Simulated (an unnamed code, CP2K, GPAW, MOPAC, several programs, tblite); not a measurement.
## What each method gives for CdAs2 (I4_122)

CdAs2 (I4_122) from a database structure, relaxed with r2SCAN in the unnamed code, was computed with several methods. Space group I4_122 (No. 98), tetragonal; a = 8.050 Å, c = 4.709 Å in the conventional setting, 25.43 Å³ an atom. Cd has 4 As at 2.72 Å; As has 2 As at 2.44 Å and 2 Cd at 2.72 Å. The values are computed, spin-unpolarised, and not measurements.

```
Cd As
1.0
    -4.02523    4.02523    2.35432
     4.02523   -4.02523    2.35432
     4.02523    4.02523   -2.35432
Cd As
2 4
Direct
  0.75000 0.25000 0.50000
  0.00000 0.00000 0.00000
  0.37500 0.56292 0.68792
  0.31292 0.12500 0.68792
  0.87500 0.68708 0.31208
  0.43708 0.62500 0.31208
```

Gaps and times are for a single point on this cell; volume and bulk modulus come from each method's own relaxation or energy curve at fixed shape, which is too stiff where a cell has free coordinates or axes. Times are rough, from shared hosts (Arm Neoverse V1), and each method has its own mesh and cell size. A double dagger marks a value from a curve with shape and coordinates held. PM7 (MOPAC): levels, charges or heat of formation failed a check of plausibility, so no values are given. A star marks a curve whose lowest point is an end point. PM6 (MOPAC), PM7 (MOPAC), GFN1-xTB (tblite), GFN2-xTB (tblite) treat a cluster of cells at its zone centre, which samples few k points: where these miss a band edge, the gap comes out too large for that reason alone. Gaps from k meshes are read at a limited set of points (mesh, symmetry points, PBE's band edges), so each method's own least gap may be somewhat smaller. xTB and the PM methods were fitted mostly to molecules, and can miss a solid's gap by electronvolts. Minimal bases can be far off for gaps. GLLB-SC's gap includes the derivative discontinuity. d marks a direct gap, i an indirect one (no mark: not told apart), a dash a value that wasn't computed or didn't pass its checks.

```tsv
method	kind	gap (eV)	own volume (Å³/atom)	bulk modulus (GPa)	atoms computed	processor time
GFN1-xTB (tblite)	tight binding	0.78	26.19‡	40‡	24	–
GFN2-xTB (tblite)	tight binding	0.42	–	–	24	–
PM7 (MOPAC)	semi-empirical	–	–	–	24	–
PM6 (MOPAC)	semi-empirical	3.05	–	–	24	–
light PBE (260 eV, its own mesh)	light plane-wave	0.22 i	–	–	6	4 s
PBE/SZV (CP2K)	small basis	0.79 i	28.38*‡	–	6	–
PBE	semilocal	0.23 i	26.28	52‡	6	34 s
PBE/DZVP (CP2K)	small basis	0.23 i	26.67‡	51‡	6	–
r2SCAN	semilocal	0.62 i	25.43	60‡	6	72 s
GLLB-SC (GPAW)	model potential	0.51	–	–	6	–
```

Against r2SCAN (0.62 eV) the nearest gap at the points sampled is that of GLLB-SC (GPAW) (-0.11 eV) and the farthest that of PM6 (MOPAC) (+2.43 eV). r2SCAN is only a yardstick of convenience: semilocal gaps usually lie below measured ones, which GLLB-SC and hybrids aim to mend.

Volumes against r2SCAN's: PBE +3.4 %.

Spin-orbit coupling is left out.
